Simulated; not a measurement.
Method: DFT PBE, scalar-relativistic, plane waves, PAW. All cells share a 420 eV cutoff and Γ-centred k meshes spaced at most about 0.3 Å⁻¹ (2π included). Spin is collinear.

All energies are static (0 K, no zero-point motion).

**Question.** Order these relaxed structures of GdTaO4 by energy, lowest first, with the energy over the lowest of them.
A.
(parallel moments up to 6.8 μB)
```
Gd Ta O
1.0
    -2.66370    3.01730    2.68143
     2.66370   -3.01730    2.68143
     2.66370    3.01730   -2.68143
Gd Ta O
1 1 4
Cartesian
  0.0000 0.0000 2.4364
  0.0000 3.0173 1.7176
  1.2596 4.3146 1.0660
  1.4041 -1.2973 3.7474
  1.2596 1.7199 1.0660
  1.4041 1.2973 3.7474
```

B.
(parallel moments up to 6.8 μB)
```
Gd Ta O
1.0
     5.19745    0.00000    0.00000
     0.00000    5.58213    0.00000
    -0.62957    0.00000    5.34971
Gd Ta O
2 2 8
Direct
  0.50000 0.76722 0.75000
  0.50000 0.23278 0.25000
  0.00000 0.31060 0.75000
  0.00000 0.68941 0.25000
  0.22780 0.43463 0.50418
  0.77220 0.43463 0.99582
  0.77220 0.56537 0.49582
  0.22780 0.56537 0.00419
  0.24780 0.09091 0.89517
  0.75220 0.09091 0.60483
  0.75220 0.90909 0.10483
  0.24780 0.90909 0.39517
```

**Answer.** B (0 meV/atom), A (751 meV/atom). Forms: B P2/c; A Imm2. Counting O atoms around Gd and Ta (those within 1.25 times the shortest such distance or 1.15 times the sum of covalent radii; a plus sign parts nearer from farther groups): B has Gd 8, Ta 4+2; A has Gd 4+4, Ta 4. Origin: A, invented; B, reached from a cell as deposited in COD. Shaken at random and relaxed again, B came back.

These runs have no spin–orbit coupling, which can matter for Ta. The 4f shell of Gd is treated without a Hubbard U, which places its levels poorly. The magnetic state reached may not be the lowest. Cells without such a test can be saddle points. Some types were kept out of the candidates beforehand, so the set may lack a known form.
